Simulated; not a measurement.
**Calculated ⁸⁷Sr NMR of the central transition for BaSr₂P₂O₈**

Cell: a computed structure from the Materials Project (it need not be an observed phase), atoms as given.

Space group R-3m:H (No. 166); a = 5.5352, c = 20.4239 Å, γ = 120.00°.

| site | Wyckoff | site symmetry | x | y | z |
| --- | --- | --- | --- | --- | --- |
| Ba | 3a | -3m | 0.0000 | 0.0000 | 0.0000 |
| Sr | 6c | 3m | 0.0000 | 0.0000 | 0.7907 |
| P | 6c | 3m | 0.0000 | 0.0000 | 0.5900 |
| O6 | 6c | 3m | 0.0000 | 0.0000 | 0.6661 |
| O8 | 18h | .m | 0.1533 | 0.8467 | 0.5639 |

One atom of each set is listed; the run and its k-mesh use a cell of 13 atoms with edges of 7.52, 7.52, 7.52 Å.

Computed with an electronic-structure code: DFT, PBE, plane waves and PAW, scalar-relativistic, 420 eV cutoff, Γ-centred 5×5×5 k-points, Fermi–Dirac smearing 0.02 eV.

⁸⁷Sr has I = 9/2 and Q = 305.0 mb (Pyykkö 2018); at 18.8 T its Larmor frequency is ν₀ = 34.8 MHz. Only the quadrupole interaction is simulated: positions count from each site's isotropic chemical shift, and J coupling is left out, as are shift anisotropy and dipolar coupling, which fast spinning averages.

Task: Give C_Q, η, the quadrupolar product P_Q = |C_Q|(1 + η²/3)^½, the second-order isotropic shift and the breadth of the pattern (fast magic-angle spinning) for each Sr site.

Result: 

```csv
site,first shell,C_Q (MHz),η,P_Q (MHz),δ_QIS (ppm),breadth (kHz)
Sr,10 O at 2.54–2.80 Å,-11.0,0.00,11.0,-139,10.4
```

δ_QIS = −(ν_Q²/30ν₀²)[I(I+1) − 3/4](1 + η²/3) × 10⁶ ppm with ν_Q = 3|C_Q|/[2I(2I−1)]; it falls as 1/B₀² in ppm, and the breadth as 1/B₀ in kHz.

An axis of threefold or higher order runs through Sr, so V_zz lies along it and η is zero.

Without spin–orbit coupling (the program notes it for Sr) the gradients can shift by some per cent, and by up to a factor of two, as the program warns.

Hardware: 1 thread of Intel Xeon Platinum 8375C CPU @ 2.90GHz (Ice Lake) (x86_64; 16 cores open to the job, memory cap 2.5 GiB, no GPU), a shared host with a load of 0.9 a core. Wall time 28 s, CPU time 28 s, peak memory 0.71 GiB.
